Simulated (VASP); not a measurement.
# BP (P6_3mc) in VASP: further runs

The runs below take BP through single point, with PBE.

All numbers are computed with VASP 6.6.1; they aren't measurements. Logs are shortened: lines on timing, memory, paths and dates and some standing lists are left out, and cuts for length are marked.

## (1) The cell of the first run

The structure is hexagonal, space group P6_3mc (No. 186). Conventional cell: a = 3.188 Å, b = 3.188 Å, c = 5.290 Å, α = 90.00°, β = 90.00°, γ = 120.00°. B (site symmetry 3m) has 3 P at 1.85 Å as nearest neighbours. Around P (site symmetry 3m) lie 3 B at 1.85 Å.

Measurements of this composition are mostly on another form, of space group No. 216.

## (2) Single point, PBE (all P atoms moved +0.500 Å, as atom 3 along Cartesian [0 0 1])

Input file INCAR:

```
SYSTEM = BP
PREC     = Accurate       ! precision mode
ENCUT    = 520            ! plane-wave cutoff, eV
EDIFF    = 1E-6           ! SCF threshold, eV
ISMEAR   = 0              ! smearing method
SIGMA    = 0.05           ! smearing width, eV
LREAL    = .False.        ! projectors in reciprocal space
LASPH    = .True.         ! aspherical terms in the spheres
NELM     = 100            ! most SCF steps
ALGO     = Fast           ! electronic algorithm
ISIF     = 2              ! what is computed and relaxed
LWAVE    = .False.        ! write WAVECAR
LCHARG   = .False.        ! write CHGCAR
GGA      = PE             ! functional
NBANDS   = 16             ! bands
```

Input file KPOINTS:

```
regular mesh
0
Gamma
  12 12 6
  0 0 0
```

Input file POSCAR:

```
BP
1.0
    3.1883156361      0.0000000000      0.0000000000
   -1.5941578181      2.7611623362      0.0000000000
    0.0000000000      0.0000000000      5.2900735300
B P
2 2
Direct
    0.6666666667      0.3333333333      0.5004073400
    0.3333333333      0.6666666667      0.0004073400
    0.6666666667      0.3333333333      0.9691093046
    0.3333333333      0.6666666667      0.4691093046
```

Potentials or basis: VASP PAW PBE potentials, release 64 (B, P).

The run is started by

```console
$ cat potpaw_PBE.64/B/POTCAR potpaw_PBE.64/P/POTCAR > POTCAR
$ mpirun -np 1 vasp_std > vasp.out
```

OUTCAR:

```text
SYSTEM = BP
   PREC = Accurate
   ENCUT = 520
   EDIFF = 1E-6
   ISMEAR = 0
   LREAL = .False.
   LASPH = .True.
   NELM = 100
   ISIF = 2
   GGA = PE

 ion  position               nearest neighbor table
   1  0.667  0.333  0.500-   4 1.85   4 1.85   4 1.85   3 2.48
   2  0.333  0.667  0.000-   3 1.85   3 1.85   3 1.85   4 2.48
   3  0.667  0.333  0.969-   2 1.85   2 1.85   2 1.85   1 2.48
   4  0.333  0.667  0.469-   1 1.85   1 1.85   1 1.85   2 2.48

  LATTYP: Found a hexagonal cell.
 ALAT       =     3.1883156361
 C/A-ratio  =     1.6592063440

  Lattice vectors:

 A1 = (   3.1883156361,   0.0000000000,   0.0000000000)
 A2 = (  -1.5941578181,   2.7611623362,   0.0000000000)
 A3 = (   0.0000000000,   0.0000000000,   5.2900735300)

Analysis of symmetry for initial positions (statically):
=====================================================================
 Subroutine PRICEL returns:
 Original cell was already a primitive cell.

 Routine SETGRP: Setting up the symmetry group for a
 hexagonal supercell.

 Subroutine GETGRP returns: Found 12 space group operations
 (whereof  6 operations were pure point group operations)
 out of a pool of 24 trial point group operations.

The static configuration has the point symmetry C_3v.
 The point group associated with its full space group is C_6v.

Analysis of symmetry for dynamics (positions and initial velocities):
=====================================================================
 Subroutine PRICEL returns:
 Original cell was already a primitive cell.

 Routine SETGRP: Setting up the symmetry group for a
 hexagonal supercell.

 Subroutine GETGRP returns: Found 12 space group operations
 (whereof  6 operations were pure point group operations)
 out of a pool of 24 trial point group operations.

The dynamic configuration has the point symmetry C_3v.
 The point group associated with its full space group is C_6v.

 Subroutine INISYM returns: Found 12 space group operations
 (whereof  6 operations are pure point group operations),
 and found     1 'primitive' translations

----------------------------------------------------------------------------------------

                                     Primitive cell

  volume of cell :      46.5709

  direct lattice vectors                    reciprocal lattice vectors
     3.188315636  0.000000000  0.000000000     0.313645233  0.181083160  0.000000000
    -1.594157818  2.761162336  0.000000000     0.000000000  0.362166319  0.000000000
     0.000000000  0.000000000  5.290073530     0.000000000  0.000000000  0.189033289

  length of vectors
     3.188315636  3.188315636  5.290073530     0.362166319  0.362166319  0.189033289

  position of ions in fractional coordinates (direct lattice)
     0.666666667  0.333333333  0.500407340
     0.333333333  0.666666667  0.000407340
     0.666666667  0.333333333  0.969109305
     0.333333333  0.666666667  0.469109305

  ion indices of the primitive-cell ions
   primitive index   ion index
                 1           1
                 2           2
                 3           3
                 4           4

----------------------------------------------------------------------------------------

 KPOINTS: regular mesh

Automatic generation of k-mesh.
 Grid dimensions read from file:
 generate k-points for:   12   12    6

 Generating k-lattice:

  Cartesian coordinates                     Fractional coordinates (reciprocal lattice)
     0.026137103  0.015090263  0.000000000     0.083333333  0.000000000  0.000000000
     0.000000000  0.030180527  0.000000000     0.000000000  0.083333333  0.000000000
     0.000000000  0.000000000  0.031505548     0.000000000  0.000000000  0.166666667

  Length of vectors
     0.030180527  0.030180527  0.031505548

  Shift w.r.t. Gamma in fractional coordinates (k-lattice)
     0.000000000  0.000000000  0.000000000

 Subroutine IBZKPT returns following result:
 ===========================================

 Found     76 irreducible k-points:

 Following reciprocal coordinates:
            Coordinates               Weight
  0.000000  0.000000  0.000000      1.000000
  0.083333  0.000000  0.000000      6.000000
  0.166667 -0.000000  0.000000      6.000000
  0.250000  0.000000  0.000000      6.000000
  0.333333  0.000000  0.000000      6.000000
  0.416667  0.000000  0.000000      6.000000
[... 16 lines left out ...]
  0.250000  0.000000  0.166667     12.000000
  0.333333  0.000000  0.166667     12.000000
 [... further k-points ...]
   k-points           NKPTS =     76   k-points in BZ     NKDIM =     76   number of bands    NBANDS=     16
   number of dos      NEDOS =    301   number of ions     NIONS =      4
   total plane-waves  NPLWV =  23040
   dimension x,y,z NGX =    24 NGY =   24 NGZ =   40
   dimension x,y,z NGXF=    48 NGYF=   48 NGZF=   80
   ions per type =               2   2
   NGX,Y,Z   is equivalent  to a cutoff of  12.51, 12.51, 12.57 a.u.
   NGXF,Y,Z  is equivalent  to a cutoff of  25.03, 25.03, 25.14 a.u.
 SYSTEM =  BP
   PREC   = accura    normal or accurate (medium, high low for compatibility)
   ISTART =      0    job   : 0-new  1-cont  2-samecut
   ICHARG =      2    charge: 1-file 2-atom 10-const
   ISPIN  =      1    spin polarized calculation?
   LNONCOLLINEAR =      F non collinear calculations
   LSORBIT =      F    spin-orbit coupling
   LASPH  =      T    aspherical Exc in radial PAW
   ENCUT  =  520.0 eV  38.22 Ry    6.18 a.u.   5.93  5.93  9.84*2*pi/ulx,y,z
   NELM   =    100;   NELMIN=  2; NELMDL= -5     # of ELM steps
   EDIFF  = 0.1E-05   stopping-criterion for ELM
   LREAL  =      F    real-space projection
   EDIFFG = 0.1E-04   stopping-criterion for IOM
   NSW    =      0    number of steps for IOM
   IBRION =     -1    ionic relax: 0-MD 1-quasi-New 2-CG
   NFREE  =      0    steps in history (QN), initial steepest desc. (CG)
   ISIF   =      2    stress and relaxation
   ISYM   =      2    0-nonsym 1-usesym 2-fastsym
   POTIM  = 0.5000    time-step for ionic-motion
   TEBEG  =    0.0;   TEEND  =   0.0 temperature during run
   PSTRESS=    0.0 pullay stress
   NELECT =      16.0000    total number of electrons
   NUPDOWN=      -1.0000    fix difference up-down
   EMIN   =  10.00;   EMAX   =-10.00  energy-range for DOS
   EFERMI =   0.00;   METHOD = LEGACY
   ISMEAR =     0;   SIGMA  =   0.05  broadening in eV -4-tet -1-fermi 0-gaus
   EFERMI_NEDOS =   21; number of points for ismear=-14 and -15
   IALGO  =     68    algorithm
   IMIX   =      4    mixing-type and parameters
     AMIX     =   0.40;   BMIX     =  1.00
     AMIX_MAG =   1.60;   BMIX_MAG =  1.00
  volume/ion in A,a.u.               =      11.64        78.57
  Fermi-wavevector in a.u.,A,eV,Ry     =   1.146594  2.166749 17.887292  1.314679
  Thomas-Fermi vector in A             =   2.283278
   LORBIT       =      0    0 simple, 1 ext, 2 COOP (PROOUT), +10 PAW based schemes
   GGA     = PE    functional components
   LHFCALC =     F    Hartree Fock is set to
   AEXX    =    0.0000 exact exchange contribution
   IVDW    =     0    specifies the selected vdW correction
   LEPSILON=     F    determine dielectric tensor
   LRPA    =     F    only Hartree local field effects (RPA)
 non-spin polarized calculation
 RMM-DIIS sequential band-by-band and
 Gauss-broadening in eV      SIGMA  =   0.05
  energy-cutoff  :      520.00
  volume of cell :       46.57
 maximum number of plane-waves:      1278
 NGX is ok and might be reduce to    24
   NGX = 11   NGY = 11   NGZ = 19

 number of electron      16.0000003 magnetization

 Free energy of the ion-electron system (eV)
  ---------------------------------------------------
  ext. energy  EPLUGINS =         0.00000000
  ---------------------------------------------------
  free energy    TOTEN  =       -23.66648184 eV

  energy without entropy =      -23.66584382  energy(sigma->0) =      -23.66616283

 E-fermi :   8.5508     XC(G=0): -10.9307

 val. band max:        8.4906271439   @ k =   0.5000   0.0000   0.5000
 cond. band min:       8.5711641048   @ k =   0.4167   0.0000   0.1667
 fundamental gap:      0.0805369608
 Fermi energy:         8.5508296115

 k-point     1 :       0.0000    0.0000    0.0000
  band No.  band energies     occupation
      1      -8.2056      2.00000
      2      -5.3945      2.00000
      3      -0.5694      2.00000
      4       4.7976      2.00000
      5       4.7976      2.00000
      6       6.1314      2.00000
[... 8 lines left out ...]
     15      15.0842      0.00000
     16      16.4250      0.00000

 k-point     2 :       0.0833    0.0000    0.0000
  band No.  band energies     occupation
      1      -8.0938      2.00000
      2      -5.2925      2.00000
      3      -0.4536      2.00000
      4       4.1345      2.00000
      5       4.5679      2.00000
      6       5.6601      2.00000
[... 8 lines left out ...]
     15      15.1536      0.00000
     16      16.4418      0.00000

 k-point     3 :       0.1667   -0.0000    0.0000
  band No.  band energies     occupation
      1      -7.7607      2.00000
      2      -4.9911      2.00000
      3      -0.1099      2.00000
      4       2.6823      2.00000
      5       4.0484      2.00000
      6       4.5052      2.00000
[... 8 lines left out ...]
     15      15.3018      0.00000
     16      17.1053      0.00000

 k-point     4 :       0.2500    0.0000    0.0000
  band No.  band energies     occupation
      1      -7.2144      2.00000
      2      -4.5092      2.00000
      3       0.4350      2.00000
      4       1.0604      2.00000
      5       3.0702      2.00000
      6       3.4911      2.00000
[... 8 lines left out ...]
     15      15.7486      0.00000
     16      16.2825      0.00000

 k-point     5 :       0.3333    0.0000    0.0000
  band No.  band energies     occupation
      1      -6.4756      2.00000
      2      -3.9135      2.00000
      3      -0.5010      2.00000
      4       1.2251      2.00000
      5       1.6121      2.00000
      6       3.0368      2.00000
[... 8 lines left out ...]
     15      15.9982      0.00000
     16      16.6295      0.00000

 k-point     6 :       0.4167    0.0000    0.0000
  band No.  band energies     occupation
      1      -5.6137      2.00000
      2      -3.5163      2.00000
      3      -1.4930      2.00000
      4       0.2980      2.00000
      5       2.0761      2.00000
      6       2.7474      2.00000
[... 8 lines left out ...]
     15      16.8632      0.00000
     16      17.3183      0.00000
[... 267 lines left out ...]
 k-point    21 :       0.0833    0.0000    0.1667
  band No.  band energies     occupation
      1      -7.9761      2.00000
      2      -5.6403      2.00000
      3       0.1383      2.00000
      4       4.2162      2.00000
      5       4.6435      2.00000
      6       5.5240      2.00000
[... 8 lines left out ...]
     15      15.6046      0.00000
     16      17.1487      0.00000

 k-point    22 :       0.1667   -0.0000    0.1667
  band No.  band energies     occupation
      1      -7.6437      2.00000
      2      -5.3322      2.00000
      3       0.4701      2.00000
      4       2.7776      2.00000
      5       4.1266      2.00000
      6       4.3243      2.00000
[... 8 lines left out ...]
     15      16.0073      0.00000
     16      17.4761      0.00000

 k-point    23 :       0.2500    0.0000    0.1667
  band No.  band energies     occupation
      1      -7.0989      2.00000
      2      -4.8364      2.00000
      3       0.8618      2.00000
      4       1.2985      2.00000
      5       2.8531      2.00000
      6       3.5715      2.00000
[... 8 lines left out ...]
     15      16.4255      0.00000
     16      16.8464      0.00000

 k-point    24 :       0.3333    0.0000    0.1667
  band No.  band energies     occupation
      1      -6.3630      2.00000
      2      -4.2068      2.00000
      3      -0.4539      2.00000
      4       1.3515      2.00000
      5       1.8270      2.00000
      6       3.1186      2.00000
[... 8 lines left out ...]
     15      16.7640      0.00000
     16      16.8845      0.00000

 [... further k-points ...]

------------------------ aborting loop because EDIFF is reached ----------------------------------------

  FORCE on cell =-STRESS in cart. coord.  units (eV):
  Direction    XX          YY          ZZ          XY          YZ          ZX
  --------------------------------------------------------------------------------------
  -------------------------------------------------------------------------------------
  Total        3.6635732      3.6635732      2.8117981     -0.0000000     -0.0000000      0.0000000
  in kB      126.0377089    126.0377089     96.7341346     -0.0000000     -0.0000000      0.0000000
  external PRESSURE =     116.2698508 kB  Pullay stress =       0.0000000 kB

 VOLUME and BASIS-vectors are now :
 -----------------------------------------------------------------------------
  energy-cutoff  :      520.00
  volume of cell :       46.57
      direct lattice vectors                 reciprocal lattice vectors
     3.188315636  0.000000000  0.000000000     0.313645233  0.181083160  0.000000000
    -1.594157818  2.761162336  0.000000000     0.000000000  0.362166319  0.000000000
     0.000000000  0.000000000  5.290073530     0.000000000  0.000000000  0.189033289

 POSITION                                       TOTAL-FORCE (eV/Angst)
 -----------------------------------------------------------------------------------
      1.59416      0.92039      2.64719        -0.000000      0.000000      2.068652
     -0.00000      1.84077      0.00215         0.000000     -0.000000      2.068652
      1.59416      0.92039      5.12666        -0.000000      0.000000     -2.068652
     -0.00000      1.84077      2.48162         0.000000     -0.000000     -2.068652
 -----------------------------------------------------------------------------------
    total drift:                               -0.000000      0.000000      0.000016

  FREE ENERGIE OF THE ION-ELECTRON SYSTEM (eV)
  ---------------------------------------------------
  free  energy   TOTEN  =       -23.6664818397 eV

  energy  without entropy=      -23.6658438150  energy(sigma->0) =      -23.66616283
```

Wall time 18 s (1 thread of Intel Xeon 6975P-C (Granite Rapids), shared host); peak memory 0.17 GiB.

Results:

```yaml
Free_energy: -23.6665 eV
Pressure: 11.6 GPa
Largest_force: 2.069 eV/Å
Band_gap_on_the_k_mesh: none (metal or under the smearing width)
```

Forces on the atoms (eV/Å):
```
B    0.000  0.000  2.069
B    0.000  0.000  2.069
P    0.000  0.000 -2.069
P    0.000  0.000 -2.069
```

Caveat: forces of over 1 eV/Å show positions far from the minimum, so gaps and moduli don't describe the material at rest.

## (3) Single point, PBE (all P atoms moved +0.250 Å, as atom 3 along Cartesian [0 0 1])

Input file INCAR:

```
SYSTEM = BP
PREC = Accurate ; ENCUT = 520
EDIFF = 1E-6 ; ISMEAR = 0
SIGMA = 0.05 ; LREAL = .False.
LASPH = .True. ; NELM = 100
ALGO = Normal ; ISIF = 2
LWAVE = .False. ; LCHARG = .False.
GGA = PE ; NBANDS = 16
```

KPOINTS is that of step 2.

Edit POSCAR of step 2 so:

```diff
@@ -10,3 +10,3 @@
     0.3333333333      0.6666666667      0.0004073400
-    0.6666666667      0.3333333333      0.9691093046
-    0.3333333333      0.6666666667      0.4691093046
+    0.6666666667      0.3333333333      0.9218509823
+    0.3333333333      0.6666666667      0.4218509823
```

Potentials or basis: VASP PAW PBE potentials, release 64 (B, P).

The run is started by

```console
$ cat potpaw_PBE.64/B/POTCAR potpaw_PBE.64/P/POTCAR > POTCAR
$ mpirun -np 1 vasp_std > vasp.out
```

Wall time 18 s (1 thread of Intel Xeon 6975P-C (Granite Rapids), shared host); peak memory 0.17 GiB.

Results (log left out):

* Free energy: -24.9758 eV
* Pressure: 5.8 GPa
* Largest force: 2.677 eV/Å
* Band gap on the k mesh: none (metal or under the smearing width)

Forces in eV/Å, atoms in the order of the input:
```
B    0.000  0.000  2.677
B    0.000  0.000  2.677
P    0.000  0.000 -2.677
P    0.000  0.000 -2.677
```

Stress tensor (GPa, compression positive):
```
 9.44  0.00  0.00
 0.00  9.44  0.00
 0.00  0.00 -1.50
```

Levels at points of the mesh, in eV from the Fermi level:
| k point | band 4 | band 5 | band 6 | band 7 | band 8 | band 9 | band 10 | band 11 | band 12 | band 13 |
| --- | --- | --- | --- | --- | --- | --- | --- | --- | --- | --- |
| (0.00, 0.00, 0.00) | -3.57 | -3.57 | -1.99 | -1.99 | 0.83 | 0.93 | 1.99 | 2.05 | 2.05 | 4.23 |
| (0.50, 0.00, 0.00) | -8.85 | -6.60 | -5.77 | -4.24 | -3.99 | -0.14 | 2.70 | 4.03 | 5.06 | 5.14 |
| (0.00, 0.00, 0.50) | -5.60 | -2.89 | -2.89 | -2.89 | -2.89 | 2.52 | 2.52 | 3.00 | 3.00 | 3.00 |
| (0.50, 0.00, 0.50) | -10.30 | -5.01 | -5.01 | -3.39 | -3.39 | 0.62 | 0.62 | 1.49 | 1.49 | 8.01 |

Caveat: forces of over 1 eV/Å show positions far from the minimum, so gaps and moduli don't describe the material at rest.
